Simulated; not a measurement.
## HCl: one atom moved over a plane

Method: DFT PBEsol, scalar-relativistic, plane waves, PAW. The runs took a 420 eV cutoff, a Γ-centred 16×16×16 mesh and Gaussian smearing (0.15 eV). No spin polarisation. Energies are free energies at this smearing, counted from the undisturbed cell; pressure is positive in compression.

The undisturbed cell (as given, not relaxed at this level; it stands at -10.8 GPa, and it needn't be the usual structure):

```
CELL_PARAMETERS angstrom
0.00000 2.67500 2.85500
2.51500 0.00000 2.85500
2.51500 2.67500 0.00000
ATOMIC_POSITIONS crystal
H 0.00000 0.00000 0.00000
Cl 0.50000 0.50000 0.50000
```

Atom 2 (Cl) is moved by p along (1.000, 0.000, 0.000) and q along (0.000, 1.000, 0.000) (Å), all else fixed. Points are written (p, q). At -11 GPa the given cell is far from its own equilibrium, so these figures belong to a strongly strained crystal.

Energy above the undisturbed cell in eV/cell (a dash: not computed):

```csv
p \ q,-0.450,-0.225,0.000,0.225,0.450
-0.450,-0.77,?,?,?,-0.77
-0.225,-0.48,-0.24,-0.16,-0.24,-0.48
0.000,-0.38,-0.10,0.00,-0.10,-0.38
0.225,-0.48,-0.24,-0.16,-0.24,-0.48
0.450,-0.77,?,?,?,-0.77
```

Fill in the withheld energies.

(-0.450, -0.225): -0.65; (-0.450, 0.000): -0.61; (-0.450, 0.225): -0.65; (0.450, -0.225): -0.65; (0.450, 0.000): -0.61; (0.450, 0.225): -0.65.

Time and hardware: 9 of the runs behind this (PBEsol single point; inputs of 2 atoms) took 8.4 to 46 s of wall time each (median 26 s), on one thread of Arm Neoverse V1 or Arm Neoverse V2. Launch command: `dft run input.yaml --threads 1 --pin off --max-ram 2560MiB --backend cpu --events-out ev --progress --plain --runs-dir out`. The hosts were shared, and the program was a development build.
